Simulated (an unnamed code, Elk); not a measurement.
## Rh: computed DOS

```cif
data_structure
_symmetry_space_group_name_H-M 'Fm-3m'
_symmetry_Int_Tables_number 225
_cell_length_a 3.8031
_cell_length_b 3.8031
_cell_length_c 3.8031
_cell_angle_alpha 90.000
_cell_angle_beta 90.000
_cell_angle_gamma 90.000
_cell_volume 55.01
loop_
_atom_site_label
_atom_site_type_symbol
_atom_site_symmetry_multiplicity
_atom_site_Wyckoff_symbol
_atom_site_fract_x
_atom_site_fract_y
_atom_site_fract_z
_atom_site_occupancy
Rh1 Rh 4 a 0.00000 0.00000 0.00000 1
```

The runs use the primitive cell with vectors (0.000, 1.902, 1.902), (1.902, 0.000, 1.902), (1.902, 1.902, 0.000) Å, to which the k mesh refers.

The cell comes from COD entry 9008482, which wasn't checked; take it as a given geometry.

The calculation used DFT, PBE, all-electron APW+lo, Dirac cores, scalar-relativistic bands in Elk 11.2.3 with local patches.

Settings: a Γ-centred 15×15×15 k mesh, Fermi–Dirac smearing of 0.0544 eV, R·Kmax = 8 on the mean sphere radius, lmax = 10, no spin polarisation; the unnamed code's LAPW agrees with Elk's plain run of this crystal in finding no gap (where the two part, Elk's levels and gaps are left out).

**Question.** Which of the resolved shells contributes most within 0.3 eV of the Fermi level?

**Answer.** Rh d, with 93 % of all states there; Rh p follows with 1 %.

**Question.** Where is the centre of the filled Rh d states between -15 eV and the top of the filled states?

**Answer.** -2.91 eV from the Fermi level.

**Question.** Tabulate the density of states.

**Answer.** States per eV and cell, averaged over 0.6 eV, from -7.8 to 6.4 eV, with energies (bin centres) from the Fermi level; empty bins are left out. The partial columns, the largest 3 alone, are parts inside the muffin-tin spheres by angular momentum, or the part between the spheres (interstitial), summed over atoms of an element.
| E (eV) | total | Rh d | interstitial | Rh p |
| --- | --- | --- | --- | --- |
| -7.6 | 0.03 | 0.00 | 0.02 | 0.00 |
| -7.1 | 0.07 | 0.00 | 0.04 | 0.00 |
| -6.5 | 0.16 | 0.03 | 0.07 | 0.01 |
| -5.9 | 0.94 | 0.50 | 0.29 | 0.02 |
| -5.3 | 1.88 | 1.19 | 0.49 | 0.05 |
| -4.8 | 1.40 | 0.97 | 0.32 | 0.05 |
| -4.2 | 1.26 | 0.93 | 0.26 | 0.05 |
| -3.6 | 1.29 | 0.99 | 0.23 | 0.05 |
| -3.0 | 1.95 | 1.50 | 0.33 | 0.08 |
| -2.4 | 1.63 | 1.30 | 0.24 | 0.06 |
| -1.9 | 1.35 | 1.08 | 0.19 | 0.06 |
| -1.3 | 1.50 | 1.27 | 0.16 | 0.04 |
| -0.7 | 1.25 | 1.10 | 0.11 | 0.03 |
| -0.1 | 1.32 | 1.20 | 0.08 | 0.02 |
| 0.5 | 1.72 | 1.62 | 0.07 | 0.02 |
| 1.0 | 0.51 | 0.43 | 0.04 | 0.02 |
| 1.6 | 0.24 | 0.15 | 0.05 | 0.03 |
| 2.2 | 0.24 | 0.14 | 0.05 | 0.03 |
| 2.8 | 0.24 | 0.12 | 0.06 | 0.04 |
| 3.3 | 0.25 | 0.12 | 0.07 | 0.05 |
| 3.9 | 0.25 | 0.11 | 0.07 | 0.05 |
| 4.5 | 0.24 | 0.10 | 0.07 | 0.05 |
| 5.1 | 0.23 | 0.09 | 0.07 | 0.05 |
| 5.7 | 0.21 | 0.07 | 0.07 | 0.05 |
| 6.2 | 0.19 | 0.06 | 0.06 | 0.05 |

Wall-clock times: unnamed code, 13 s on one thread (processor not recorded). The unnamed code was a development build.
